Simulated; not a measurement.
CsH: distorted, then relaxed

Reference cell (from a database, not relaxed at this level), space group Fm-3m:

```yaml
crystal:
  lattice:
    - [0.00000, 3.18800, 3.18800]
    - [3.18800, 0.00000, 3.18800]
    - [3.18800, 3.18800, 0.00000]
  atoms:
    - { symbol: Cs, position: [0.00000, 0.00000, 0.00000] }
    - { symbol: H, position: [0.50000, 0.50000, 0.50000] }
```

Theory: DFT PBE, scalar-relativistic, plane waves, PAW.

Plane waves to 420 eV, a k mesh through Γ of 8×8×8 on the computed 2-atom cell and Gaussian smearing (0.02 eV); no spin polarisation.

The distortion (moves first, then the strain in tensor components): strain (xx yy zz yz xz xy, %) -0.84 -2.86 1.18 0.92 -3.00 -0.82, moves (Å) Cs1 (0.061, 0.072, 0.117); H2 (-0.061, -0.072, -0.117). It leaves space group P1, a largest force of 0.15 eV/Å and a pressure of 0.73 GPa. Atoms and cell are then relaxed to a pressure of 0 GPa within that group.

Q: Where does the relaxation end, and does the reference's symmetry return?

A: The free energy has changed by -17.5 meV/atom. The end has space group Fm-3m at a tolerance of 0.05 Å and a volume +2.4 % from the reference's. The reference's symmetry came back although nothing imposed it, so within that tolerance the relaxed structure of that symmetry is stable against this distortion.

Final structure:
```
CELL_PARAMETERS angstrom
0.00106 3.20719 3.22191
3.21269 -0.00238 3.22483
3.20831 3.20621 0.00171
ATOMIC_POSITIONS crystal
Cs 0.00102 0.00106 0.99966
H 0.49898 0.49894 0.50034
```

Wall time of the runs with 2 atoms in the input: PBE single point, 7.6 s; PBE cell relaxation, 39 s. They ran on one thread (processor not recorded). Launch command: `dft run input.yaml --threads 1 --pin off --max-ram 1331MiB --backend cpu --events-out ev --progress --plain --runs-dir out`. The times give a sense of scale, and aren't a controlled comparison. The program was a development build.
